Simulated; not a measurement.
## NbPd2 under changes of volume

One of the cells (15.734 Å³/atom); the others are scaled copies at fixed shape and fractional positions:

```xyz
3
Lattice="-1.4176 1.9723 4.2205 1.4176 -1.9723 4.2205 1.4176 1.9723 -4.2205" Properties=species:S:1:pos:R:3 pbc="T T T"
Pd    0.0000    0.0000    2.8144
Pd    0.0000    0.0000    5.6265
Nb    0.0000    0.0000    0.0000
```

The cell comes from a database or a generator and needn't be the stable form of this composition.

* Program: an electronic-structure code
* Functional: LDA
* Potentials or basis: built-in PAW
* Cutoff: 420 eV (not typed: the program's choice for these potentials)
* k mesh: 11 × 11 × 11
* Occupations: fermi-dirac, width 0.05 eV
* Spin: no spin polarisation

```csv
volume (Å³/atom),energy over the lowest point (meV/atom),pressure (GPa),largest force (eV/Å)
14.790,0.00,2.0,0.020
15.104,1.09,-3.0,0.038
15.419,11.38,-7.4,0.056
15.734,29.79,-11.3,0.074
16.048,55.38,-14.7,0.090
16.363,?,?,?
16.678,124.79,-20.4,0.121
```

What does the run at 16.363 Å³/atom give?

Energy over the lowest point 87.30 meV/atom; pressure -17.7 GPa; largest force 0.106 eV/Å.

Worked out: A Birch-Murnaghan fit of order 3 (a polynomial in V^(-2/3)) to the other rows has its minimum at 14.91 Å³/atom with B0 = V·E''(V) = 240 GPa and B' = 5.0 at fixed shape and positions, which overstates the stiffness. It gives 87.29 meV/atom at 16.363 Å³/atom, against the run's 87.30, and -dE/dV = -17.7 GPa, against -17.7.

Energies are extrapolated to zero smearing.

Caveats: the PAW data sets come from PBE, with cores solved anew for the run's functional, which leaves a small shift of forces and pressure.

Timing: 7 timed runs behind this (LDA single point; inputs of 3 atoms) took 5.9 to 7.5 s of wall time each (median 6.5 s), on 2 threads of Intel Xeon Platinum 8375C (Ice Lake). Launch command: `dft run input.yaml --threads 2 --pin off --max-ram 5632MiB --backend cpu --events-out ev --progress --plain --runs-dir out`. The hosts were shared, so the times are rough. The program was a development build.
